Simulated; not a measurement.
# NbAs2: tests of the settings

The task here is to estimate one member of a computed series from the others.

Program: an electronic-structure code. Level of theory: DFT PBE, scalar-relativistic, plane waves, PAW for the base; runs at other levels say so in their headings and inputs. These are calculated values, not measurements.

1 further run of the same task is left out (set aside as unsound or not needed).

**The starting structure**

Symmetry: C2/m, No. 12, monoclinic system. Conventional cell: a = 9.368 Å, b = 3.396 Å, c = 7.799 Å, α = 90.00°, β = 119.42°, γ = 90.00°. Nb (site symmetry m) is surrounded by 8 As at 2.66 to 2.74 Å and 1 Nb at 3.04 Å. Around As (site symmetry m) lie 5 Nb at 2.70 to 2.74 Å. As (site symmetry m) is surrounded by 1 As at 2.44 Å and 3 Nb at 2.66 to 2.67 Å.

Coordinates:

```
Nb As
1.0
     4.68400   -1.69800    0.00000
     4.68400    1.69800    0.00000
    -3.83093    0.00000    6.79326
Nb As
2 4
Direct
  0.15740 0.15740 0.19650
  0.84260 0.84260 0.80350
  0.40590 0.40590 0.10840
  0.59410 0.59410 0.89160
  0.86000 0.86000 0.47200
  0.14000 0.14000 0.52800
```

The structure comes from the Crystallography Open Database; it is used as listed.

**The base input**

input.yaml reads:

```yaml
crystal:
  lattice:
    - [4.684, -1.698, 0.0]
    - [4.684, 1.698, 0.0]
    - [-3.83093, 0.0, 6.79326]
  atoms:
    - { symbol: Nb, position: [0.1574, 0.1574, 0.1965] }
    - { symbol: Nb, position: [0.8426, 0.8426, 0.8035] }
    - { symbol: As, position: [0.4059, 0.4059, 0.1084] }
    - { symbol: As, position: [0.5941, 0.5941, 0.8916] }
    - { symbol: As, position: [0.86, 0.86, 0.472] }
    - { symbol: As, position: [0.14, 0.14, 0.528] }
basis:
  ecutwfc: 420
kpoints:
  mp_grid: { grid: [12, 12, 6] }
hamiltonian:
  xc: pbe
scf:
  occupations: { method: gaussian, width: 0.1 }
output:
  forces: true
  stress: true
  eigenvalues: true
  populations: true
  write_density: true
  write_potential: true
  elf: true
  volumetric_format: npy
```

It was run beforehand and gave: -4755.3866 eV/atom at zero smearing, pressure 2.69 GPa, largest force 0.135 eV/Å, no gap on the mesh, in 8 SCF cycles and 34 s.

Set-up of the first run:

input.yaml reads:

```yaml
crystal:
  lattice:
    - [4.684, -1.698, 0.0]
    - [4.684, 1.698, 0.0]
    - [-3.83093, 0.0, 6.79326]
  atoms:
    - { symbol: Nb, position: [0.1574, 0.1574, 0.1965] }
    - { symbol: Nb, position: [0.8426, 0.8426, 0.8035] }
    - { symbol: As, position: [0.4059, 0.4059, 0.1084] }
    - { symbol: As, position: [0.5941, 0.5941, 0.8916] }
    - { symbol: As, position: [0.86, 0.86, 0.472] }
    - { symbol: As, position: [0.14, 0.14, 0.528] }
basis:
  ecutwfc: 420
kpoints:
  mp_grid: { grid: [12, 12, 6] }
hamiltonian:
  xc: lda
scf:
  occupations: { method: gaussian, width: 0.1 }
output:
  forces: true
  stress: true
  eigenvalues: true
```

Run with:

```sh
$ dft run input.yaml --threads 1 --pin off --max-ram 2560MiB --backend cpu --events-out ev --progress --plain --runs-dir out
```

Steps of the session up to this table: Functional set to LDA; Functional: PBEsol; Functional set to r2SCAN.

One table of the session follows, with a row left open; its other results are not shown here.

It belongs to the step «What the functional changes». 

| functional | largest force (eV/Å) |
| --- | --- |
| PBE | 0.135 |
| LDA | 0.234 |
| PBEsol | ? |
| r2SCAN | 0.171 |

**Question.** Estimate the row for PBEsol.

The run gave: largest force (eV/Å): 0.201. In the column «largest force (eV/Å)» it lies between r2SCAN (0.171) and LDA (0.234).

Wall times with 6 atoms in the input, where recorded: PBEsol single point, 23 s; LDA single point, 24 s; PBE single point, 34 s; r2SCAN single point, 51 s; PBE single point with spin-orbit coupling, 8.3 min. They ran on one thread of AMD EPYC 9R45 (Zen 5). This isn't a like-for-like benchmark. The hosts were shared, so the times are rough. The program was a development build.
